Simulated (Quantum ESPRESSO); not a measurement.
Crystal: TlBr.

```
Tl Br
1.0
     3.98000    0.00000    0.00000
     0.00000    3.98000    0.00000
     0.00000    0.00000    3.98000
Tl Br
1 1
Direct
  0.00000 0.00000 0.00000
  0.50000 0.50000 0.50000
```

Program: Quantum ESPRESSO 7.5. Alike in all runs: task band structure; potentials or basis SG15 PBE 1.2; no spin polarisation; cell as given; cutoff (eV) 844; smearing fermi-dirac 0.05 eV.

Question: Order these runs on this cell by their pressure, lowest first.
A. level BLYP; k mesh 7 × 7 × 7; SCF threshold 4e-10 Ry
B. level PBE; k mesh 7 × 7 × 7; SCF threshold 4e-10 Ry
C. level SCAN; k mesh 5 × 5 × 5; SCF threshold 1e-08 Ry; symmetry off
D. level LDA; k mesh 7 × 7 × 7; SCF threshold 4e-10 Ry; form of the LDA correlation PZ81

Answer: D (-2.6 GPa), C (-0.4 GPa), B (1.2 GPa), A (3.5 GPa).

Caveats: the potentials were made for another functional, which shifts forces and pressure (some runs).

Cost: 4 timed runs behind this (inputs of 2 atoms) took 87 s to 7.2 min of wall time each, on one thread of Intel Xeon Platinum 8259CL (Skylake/Cascade Lake). The hosts were shared with other jobs, which can slow a run.
